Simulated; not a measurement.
# TiTe2 (P-3m1): further runs

The runs below take TiTe2 through relaxation of cell and atoms, single point, with LDA+U, PBEsol, RPBE+D3(BJ), PBE.

Everything below comes from runs of the program. Logs are shortened: lines on timing, memory, paths and dates and some standing lists are left out, and cuts for length are marked.

**1. The structure**

It takes space group P-3m1 (No. 164, trigonal). The conventional cell has a = 3.777 Å, b = 3.777 Å, c = 6.498 Å, α = 90.00°, β = 90.00°, γ = 120.00°. Around Te (site symmetry 3m) lie 3 Ti at 2.77 Å. Ti (site symmetry -3m) is surrounded by 6 Te at 2.77 Å.

**2. Relaxation of cell and atoms, LDA+U**

File input.yaml:

```yaml
crystal:
  lattice:
    - [3.777, 0.0, 0.0]
    - [-1.8885, 3.2709779501, 0.0]
    - [0.0, 0.0, 6.498]
  atoms:
    - { symbol: Te, position: [0.3333333333, 0.6666666667, 0.7372] }
    - { symbol: Te, position: [0.6666666667, 0.3333333333, 0.2628] }
    - { symbol: Ti, position: [0.0, 0.0, 0.0] }
hamiltonian:
  xc: lda
  pseudopotentials: { kind: paw }
  hubbard: { sites: [{ species: Ti, l: d, u_eff: 6.2 }] }
kpoints:
  mp_grid: { grid: [8, 8, 4] }
scf:
  occupations: { method: fermi_dirac, width: 0.05 }
output:
  forces: true
  stress: true
relax:
  f_tol: 0.01
  max_steps: 40
  cell: { stress_tol: 0.05 }
```

Potentials or basis: built-in PAW.

The run is started by

```
$ dft run input.yaml --threads 2 --pin off --max-ram 5120MiB --backend cpu --events-out ev --progress --plain --runs-dir out
```

Log:

```text
Warning: RAYON_NUM_THREADS=2 ignored (pool sized by the plan → 2); use --threads N
Te: projections on atomic orbitals take those of the free atom [Kr] 4d10 5s2 5p4, of charge +0.00 (hamiltonian.pseudopotentials.projection_atoms); the dataset's partial waves leave at most 7.8e-6 of an orbital's norm unspanned inside its sphere
Ti: projections on atomic orbitals take those of the free atom [Ne] 3s2 3p6 3d2 4s2, of charge +0.00 (hamiltonian.pseudopotentials.projection_atoms); the dataset's partial waves leave at most 4.1e-7 of an orbital's norm unspanned inside its sphere
Engine: dft, aarch64-unknown-linux-gnu
Pseudopotentials: kind: paw
Pseudopotential: Te, paw, valence charge 16, recommended cutoff 420 eV (normal), Te.paw
Pseudopotential: Ti, paw, valence charge 12, recommended cutoff 420 eV (normal), Ti.paw
Functional definition: SPW92
  exchange = slater_x
  correlation = pw_c
Crystal: 3 atoms, lattice volume = 80.279 Å³
Basis set: ecut = 420 eV, 1581 PW (Γ)
Bands: 27, of which v1, the nominal top of the filled ones, is band 22 counted from 1 (21 counted from 0)
Symmetry: 12 space group operations
Space group: P-3m1 (ITA 164), of the structure as read, at distance tolerance 4.3e-5 Å
k-points: 35 of 256
Non-local potential: Te, projectors of the file, l = 0: 2, l = 1: 2, l = 2: 2, l = 3: 2
Non-local potential: Ti, projectors of the file, l = 0: 3, l = 1: 2, l = 2: 3, l = 3: 1
PAW form: soft (Blöchl's): semilocal exchange-correlation on the pseudo side does not see the compensation charge
PAW frozen core: Te, regenerated for the run's functional, and the local potential with it (the file was generated under x = pbe(κ = 0.804, μ = 0.2195149727645171), c = pbe(β = 0.06672455060314922))
PAW frozen core: Ti, regenerated for the run's functional, and the local potential with it (the file was generated under x = pbe(κ = 0.804, μ = 0.2195149727645171), c = pbe(β = 0.06672455060314922))
PAW one-centre angular grid: Te, 590 points (default); XC on 64 Gauss nodes
PAW one-centre angular grid: Ti, 590 points (default); XC on 64 Gauss nodes
Initial density: superposition of atomic densities (chi_scale 0.1, normalization cell, long waves of neutral atoms under a Hubbard term (reshape's long-wave potential 0.05 eV rms, cloud 2.98 Å wide))
Initial wavefunctions: pseudopotential atomic-orbital guess
Functional: x = slater, c = lda
SCF iter   1: F=—  HF=-16101.135247 eV  |F-HF|=—  |Δ(HF+E_count)|=         —  Δρ=3.35e-2  dr2=3.22e0  ethr=3.10e-3  ⟨swp⟩=6.1  Hψ=4544  notcnv=0
preconditioner: auto → Kerker (q_TF=auto, 2.468 Å⁻¹)  [metal: Δε(μ)=0.067 eV  Ē_g=6.205 eV  σ=0.050 eV  W_gap=0.31  n_scr=22 (ndim 8)  ℏωp=16.6 eV  f_vac=0.003  D(μ)=1.23/eV (n_scr^D=2)]
SCF iter   2: F=—  HF=-16101.172826 eV  |F-HF|=—  |Δ(HF+E_count)|=   3.76e-2  Δρ=2.30e-2  dr2=1.52e0  ethr=3.10e-3  ⟨swp⟩=2.2  Hψ=1340  notcnv=0
SCF iter   3: F=—  HF=-16101.246561 eV  |F-HF|=—  |Δ(HF+E_count)|=   7.37e-2  Δρ=6.83e-3  dr2=9.18e-2  ethr=3.10e-3  ⟨swp⟩=2.5  Hψ=1351  notcnv=0
SCF iter   4: F=—  HF=-16101.280234 eV  |F-HF|=—  |Δ(HF+E_count)|=   3.37e-2  Δρ=7.33e-3  dr2=7.75e-2  ethr=2.09e-4  ⟨swp⟩=3.0  Hψ=1540  notcnv=0
SCF iter   5: F=—  HF=-16101.272838 eV  |F-HF|=—  |Δ(HF+E_count)|=   7.40e-3  Δρ=3.53e-3  dr2=1.53e-2  ethr=1.76e-4  ⟨swp⟩=2.9  Hψ=1486  notcnv=0
SCF iter   6: F=—  HF=-16101.273113 eV  |F-HF|=—  |Δ(HF+E_count)|=   2.75e-4  Δρ=2.13e-3  dr2=7.67e-3  ethr=3.47e-5  ⟨swp⟩=2.3  Hψ=1259  notcnv=0
SCF iter   7: F=—  HF=-16101.272969 eV  |F-HF|=—  |Δ(HF+E_count)|=   1.44e-4  Δρ=6.27e-4  dr2=6.22e-4  ethr=1.74e-5  ⟨swp⟩=2.0  Hψ=1110  notcnv=0
SCF iter   8: F=—  HF=-16101.273042 eV  |F-HF|=—  |Δ(HF+E_count)|=   7.26e-5  Δρ=4.08e-4  dr2=1.92e-4  ethr=1.41e-6  ⟨swp⟩=2.1  Hψ=1354  notcnv=0
SCF iter   9: F=—  HF=-16101.273020 eV  |F-HF|=—  |Δ(HF+E_count)|=   2.12e-5  Δρ=5.59e-5  dr2=3.50e-6  ethr=4.37e-7  ⟨swp⟩=1.7  Hψ=981  notcnv=0
[... 74 lines left out ...]
SCF iter   4: F=—  HF=-16101.352313 eV  |F-HF|=—  |Δ(HF+E_count)|=   3.01e-6  Δρ=9.14e-6  dr2=5.20e-8  ethr=1.10e-9  ⟨swp⟩=1.5  Hψ=1017  notcnv=0
SCF iter   5: F=—  HF=-16101.352313 eV  |F-HF|=—  |Δ(HF+E_count)|=   3.71e-8  Δρ=1.53e-6  dr2=2.33e-9  ethr=1.18e-10  ⟨swp⟩=2.2  Hψ=1187  notcnv=0
SCF iter   6: F=—  HF=-16101.352313 eV  |F-HF|=—  |Δ(HF+E_count)|=   2.33e-9  Δρ=1.02e-6  dr2=1.59e-9  ethr=5.30e-12  ⟨swp⟩=2.1  Hψ=1717  notcnv=0
SCF iter   7: F=-16101.352313 eV  HF=-16101.352313 eV  |F-HF|=3.64e-12  |Δ(HF+E_count)|=  3.09e-11  Δρ=1.79e-7  dr2=1.55e-11  ethr=1.00e-12  ⟨swp⟩=5.9  Hψ=4532  notcnv=0
SCF 7 converged in 7 iterations: F = -16101.352313 eV  dr2 = 1.55e-11
relax step   7: F+E_penalty+E_count = -16101.35231268 eV  Δ(F+E_penalty+E_count) = -1.571e-3 eV  max|allowed force component| = 1.919e-3 eV/Å  Δτ_max = 0.0000 Å  P = +0.032 GPa  Ω = 85.317 Å³  stress off target by 4.11e-2 GPa  SCF on the basis re-selected at this cell (its energy is not comparable with the rows above)  (7 SCF iters)
basis re-selected at this cell: Δ(F+E_penalty+E_count) = -1.571e-3 eV, ΔP = +0.016 GPa vs the last step (what re-selecting the basis moved, of the pressure what is left beyond the Pulay correction that the steps carried, after the strain that the cell walked since its last selection, with what the two solves' SCF thresholds leave and, on support functions, any second-order correction that the steps lacked; it is no measure of the basis error at this ecutwfc). This SCF's stress stands 4.11e-2 GPa from its target on what of the cell is left free (relax.cell.stress_tol is 5.00e-2 GPa) and its largest allowed force component is 1.92e-3 eV/Å (relax.f_tol is 1.00e-2 eV/Å): within both
SCF converged after 7 iterations
Free energy (F): -16101.352313 eV
Harris-Foulkes:  -16101.352313 eV  (|F-HF|=3.64e-12)
Internal energy: -16101.350855 eV  (E = F + TS)
E sigma→0 (E₀):  -16101.351584 eV
Entropy (-TS):   -0.001458 eV (-0.486 meV/atom)
Fermi energy:    10.080702 eV
--- Per-component energies (eV) ---
  E_band       = -713.461327
  E_kinetic    = 633.700297
  E_local      = -3608.556291  (includes V_loc(G=0)·N_el)
  E_nonlocal   = -597.978050
  E_hartree    = 2062.569766
  E_xc         = -344.365538
  E_vxc        = -331.351596  (∫ρ·V_xc dr)
  E_hubbard    = 4.295283  (on-site DFT+U / exact-exchange correction)
  E_vhub       = 0.936683  (the Hubbard potential's part of the band-sum identity)
  E_paw        = -10018.293714  (= ΣΔE_a)
  E_vpaw       = -935.351658  (= ΣTr[D̂ρ^β])
  E_aug_tail   = -0.000313  (compensation charges beyond the density's cutoff)
  E_ewald      = -4234.405568
  E_core_change = 1.683273  (= ΣΔE_core)
  E_smearing   = -0.001458  (= −TS)
  E_closure    = -0.000000  (closes the sum)
  Σ components = -16101.352313   (vs F -16101.352313, Δ=0.00e0)
--- Forces (eV/Å), atoms counted from 1 ---
  atom   1  Te    -0.00000000    -0.00000000    -0.00191946
  atom   2  Te     0.00000000     0.00000000     0.00191946
  atom   3  Ti    -0.00000000     0.00000000     0.00000000
  max |Σ_I F_I| component: 1.73e-18 eV/Å
--- Stress (GPa, compression-positive) ---
        0.041138      -0.000000       0.000000
       -0.000000       0.041138       0.000000
        0.000000       0.000000       0.012432
  P = ⅓ Tr σ = 0.0316 GPa (0.316 kbar)
Occupation matrices written to <dir>
--- Relaxed structure (6 steps of the walk, 6 accepted, 1 SCFs on fresh bases) ---
  F+E_penalty+E_count = -16101.35231268 eV   max|allowed force component| = 1.919e-3 eV/Å   (the final SCF, on the basis selected at the relaxed cell)
  cell:  # Å, volume = 85.3170 Å³
    - [3.9391150223045046, -1.1241599495442575e-33, 9.682286005366237e-18]
    - [-1.9695575111522523, 3.411373677744607, -4.841143002683118e-18]
    - [1.6657530967119505e-17, 1.2883157345860735e-49, 6.349031664058738]
  atoms:
    - { symbol: Te, position: [0.3333333333333333, 0.6666666666666666, 0.7418237072917439] }
    - { symbol: Te, position: [0.6666666666666666, 0.3333333333333333, 0.25817629270825626] }
    - { symbol: Ti, position: [-7.327360725885357e-35, 1.492427495066698e-35, 0.0] }
```

It took 15 s on 2 threads of Arm Neoverse V2, shared host; peak memory 0.44 GiB.

What came out:

* Free energy: -16101.3523 eV
* Relaxed volume: 28.44 Å³/atom
* Relaxed cell: a = 3.939 Å, b = 3.939 Å, c = 6.349 Å, α = 90.00°, β = 90.00°, γ = 120.00°
* Space group after relaxing (to 0.05 Å): P-3m1 (No. 164)
* Energy gained by relaxing: 26.4 meV/atom
* Ionic steps: 7
* Pressure after relaxing: 0.0 GPa

Step by step:
| step | energy change (eV) | largest force (eV/Å) | volume (Å³) |
| --- | --- | --- | --- |
| 1 | 0.0000 | 0.0430 | 80.28 |
| 2 | -0.0635 | 0.1960 | 88.68 |
| 3 | -0.0748 | 0.0804 | 86.70 |
| 4 | -0.0770 | 0.0217 | 85.88 |
| 5 | -0.0777 | 0.0039 | 85.32 |
| 6 | -0.0777 | 0.0021 | 85.32 |
| 7 | -0.0793 | 0.0019 | 85.32 |

Final structure:
```cif
data_structure
_symmetry_space_group_name_H-M 'P 1'
_symmetry_Int_Tables_number 1
_cell_length_a 3.9391
_cell_length_b 3.9391
_cell_length_c 6.3490
_cell_angle_alpha 90.000
_cell_angle_beta 90.000
_cell_angle_gamma 120.000
_cell_volume 85.32
loop_
_atom_site_label
_atom_site_type_symbol
_atom_site_fract_x
_atom_site_fract_y
_atom_site_fract_z
_atom_site_occupancy
Te1 Te 0.33333 0.66667 0.74182 1
Te2 Te 0.66667 0.33333 0.25818 1
Ti1 Ti 0.00000 0.00000 0.00000 1
```

Eigenvalues of the final occupation matrices:
| site | spin | trace | eigenvalues |
| --- | --- | --- | --- |
| site 1 | 1 | 1.23 | 0.06 0.07 0.07 0.51 0.51 |

Caveat: the plane-wave basis is chosen anew once the cell has moved, so the energies of steps on either side of that aren't comparable; the PAW data sets come from PBE, with cores solved anew for the run's functional, which leaves a small shift of forces and pressure; the U is typed as a test and isn't derived for this compound.

**3. Relaxation of cell and atoms, PBEsol**

input.yaml, as its differences from that of step 2:

```diff
@@ -10,5 +10,4 @@
 hamiltonian:
-  xc: lda
+  xc: pbesol
   pseudopotentials: { kind: paw }
-  hubbard: { sites: [{ species: Ti, l: d, u_eff: 6.2 }] }
 kpoints:
@@ -20,2 +19,6 @@
   stress: true
+  write_density: true
+  write_potential: true
+  elf: true
+  volumetric_format: npy
 relax:
```

Potentials or basis: built-in PAW.

The run is started by

```
$ dft run input.yaml --threads 2 --pin off --max-ram 5120MiB --backend cpu --events-out ev --progress --plain --runs-dir out
```

Wall time 11 s (2 threads of Arm Neoverse V2, shared host); peak memory 0.41 GiB.

It converged, with:

- Free energy: -16279.0902 eV
- Relaxed volume: 25.40 Å³/atom
- Relaxed cell: a = 3.706 Å, b = 3.706 Å, c = 6.407 Å, α = 90.00°, β = 90.00°, γ = 120.00°
- Space group after relaxing (to 0.05 Å): P-3m1 (No. 164)
- Energy gained by relaxing: 9.0 meV/atom
- Ionic steps: 6
- Pressure after relaxing: 0.0 GPa
- Largest force after relaxing: 0.004 eV/Å
- Band gap on the k mesh: none (metal or under the smearing width)

Forces on the atoms (eV/Å):
```
Te   0.000  0.000  0.004
Te   0.000  0.000 -0.004
Ti   0.000  0.000  0.000
```

Step by step:
```
step  energy change (eV)  largest force (eV/Å)  volume (Å³)
   1              0.0000                0.1278        80.28
   2             -0.0035                0.0997        72.66
   3             -0.0243                0.1453        76.88
   4             -0.0275                0.0007        76.37
   5             -0.0276                0.0040        76.20
   6             -0.0269                0.0039        76.20
```

Final structure:
```xyz
3
Lattice="3.7058 0.0000 0.0000 -1.8529 3.2093 0.0000 0.0000 0.0000 6.4067" Properties=species:S:1:pos:R:3 pbc="T T T"
Te    0.0000    2.1396    4.6906
Te    1.8529    1.0698    1.7160
Ti    0.0000    0.0000    0.0000
```

Levels at points of the mesh, in eV from the Fermi level:
```
             k point  band 18  band 19  band 20  band 21  band 22  band 23  band 24  band 25  band 26  band 27
  (0.00, 0.00, 0.00)    -1.61    -1.61     0.27     0.45     0.45     0.70     1.28     1.28     3.20     3.20
 (0.00, 0.00, -0.50)    -2.92    -1.52    -1.52     0.44     0.44     0.89     0.89     1.10     3.72     3.72
 (0.00, -0.50, 0.00)    -3.88    -2.87    -2.50    -1.72    -1.12    -0.01     1.29     1.64     2.47     3.57
(0.00, -0.50, -0.50)    -4.84    -2.53    -2.05    -0.93    -0.47    -0.37     1.29     1.62     2.69     3.75
```

Caveat: the plane-wave basis is chosen anew once the cell has moved, so the energies of steps on either side of that aren't comparable; this functional lacks dispersion, which binds the layers, so the pressure and a relaxed spacing across them are unreliable; the PAW data sets come from PBE, with cores solved anew for the run's functional, which leaves a small shift of forces and pressure.

**4. Relaxation of cell and atoms, RPBE+D3(BJ)**

input.yaml, as its differences from that of step 3:

```diff
@@ -10,4 +10,5 @@
 hamiltonian:
-  xc: pbesol
+  xc: rpbe
   pseudopotentials: { kind: paw }
+  dispersion: d3bj
 kpoints:
@@ -19,6 +20,2 @@
   stress: true
-  write_density: true
-  write_potential: true
-  elf: true
-  volumetric_format: npy
 relax:
```

The run is started by

```
$ dft run input.yaml --threads 2 --pin off --max-ram 5120MiB --backend cpu --events-out ev --progress --plain --runs-dir out
```

Run time: 12 s. Hardware: 2 threads of Arm Neoverse V2, shared host; peak memory 0.41 GiB.

Results (log left out):

```yaml
Free_energy: -16492.6715 eV
Relaxed_volume: 18.17 Å³/atom
Relaxed_cell: a = 3.239 Å, b = 3.239 Å, c = 5.999 Å, α = 90.00°, β = 90.00°, γ = 120.00°
Space_group_after_relaxing_to_0.05_Å: P-3m1 (No. 164)
Energy_gained_by_relaxing: 664.9 meV/atom
Ionic_steps: 8
Pressure_after_relaxing: 0.0 GPa
```

Step by step:
| step | energy change (eV) | largest force (eV/Å) | volume (Å³) |
| --- | --- | --- | --- |
| 1 | 0.0000 | 0.5028 | 80.28 |
| 2 | -0.8831 | 0.9379 | 70.06 |
| 3 | -1.7107 | 0.7308 | 60.86 |
| 4 | -1.8870 | 1.3607 | 52.50 |
| 5 | -1.9924 | 0.1757 | 54.30 |
| 6 | -1.9995 | 0.0378 | 54.63 |
| 7 | -1.9997 | 0.0021 | 54.51 |
| 8 | -1.9948 | 0.0016 | 54.51 |

Final structure:
```
Te Ti
1.0
     3.23939    0.00000    0.00000
    -1.61970    2.80540    0.00000
     0.00000    0.00000    5.99854
Te Ti
2 1
Direct
  0.33333 0.66667 0.69913
  0.66667 0.33333 0.30087
  0.00000 0.00000 0.00000
```

Caveat: the volume moved by over 15 %; the plane-wave basis is chosen anew once the cell has moved, so the energies of steps on either side of that aren't comparable; the volume moved by -32 % from the deposited cell, more than functionals usually miss; the PAW data sets come from PBE, with cores solved anew for the run's functional, which leaves a small shift of forces and pressure. Spin-orbit coupling is left out, which matters for the levels of Te.

**5. Single point, PBE**

input.yaml, as its differences from that of step 4:

```diff
@@ -10,7 +10,6 @@
 hamiltonian:
-  xc: rpbe
+  xc: pbe
   pseudopotentials: { kind: paw }
-  dispersion: d3bj
 kpoints:
-  mp_grid: { grid: [8, 8, 4] }
+  mp_grid: { grid: [6, 6, 3] }
 scf:
@@ -20,5 +19,2 @@
   stress: true
-relax:
-  f_tol: 0.01
-  max_steps: 40
-  cell: { stress_tol: 0.05 }
+  eigenvalues: true
```

The run is started by

```
$ dft run input.yaml --threads 2 --pin off --max-ram 5120MiB --backend cpu --events-out ev --progress --plain --runs-dir out
```

Run time: 1 s. Hardware: 2 threads of Arm Neoverse V2, shared host; peak memory 0.36 GiB.

It converged, with:

| Quantity | Value |
| --- | --- |
| Free energy | -16461.6742 eV |
| Pressure | 0.8 GPa |
| Largest force | 0.049 eV/Å |
| Band gap on the k mesh | none (metal or under the smearing width) |

Forces on the atoms (eV/Å):
```
Te   0.000  0.000  0.049
Te   0.000  0.000 -0.049
Ti   0.000  0.000  0.000
```

Levels at points of the mesh, in eV from the Fermi level:
```csv
k point,band 19,band 20,band 21,band 22,band 23,band 24,band 25,band 26
"(0.00, 0.00, 0.00)",-1.67,0.36,0.41,0.41,0.55,1.06,1.06,3.06
"(0.00, -0.50, 0.00)",-2.73,-2.40,-1.75,-1.14,0.03,1.17,1.50,2.42
```

Caveat: this functional lacks dispersion, which binds the layers, so the pressure and a relaxed spacing across them are unreliable.

**6. The runs side by side**

```tsv
task	level	U	cell	k mesh	hubbard projectors	double counting	gap on the mesh (eV)	pressure (GPa)	relaxed volume (Å³/atom)
relaxation of cell and atoms	LDA+U	Ti d U = 6.2 eV	relaxed	8 × 8 × 4	ortho-atomic (the default)	fll (the default)	-	0.0	28.44
relaxation of cell and atoms	PBEsol	-	relaxed	8 × 8 × 4	-	-	none	0.0	25.40
relaxation of cell and atoms	RPBE+D3(BJ)	-	relaxed	8 × 8 × 4	-	-	-	0.0	18.17
single point	PBE	-	as given	6 × 6 × 3	-	-	none	0.8	-
```

Alike in all rows: potentials or basis built-in PAW; no spin polarisation; cutoff (eV) 420; smearing fermi-dirac 0.05 eV.

Caveats: the plane-wave basis is chosen anew once the cell has moved, so the energies of steps on either side of that aren't comparable (some runs); the PAW data sets come from PBE, with cores solved anew for the run's functional, which leaves a small shift of forces and pressure (some runs); this functional lacks dispersion, which binds the layers, so the pressure and a relaxed spacing across them are unreliable (some runs); the U is typed as a test and isn't derived for this compound (some runs); the volume moved by over 15 % (some runs); the volume moved by -32 % from the deposited cell, more than functionals usually miss (some runs).

Absolute energies hang on the potentials; compare differences alone.
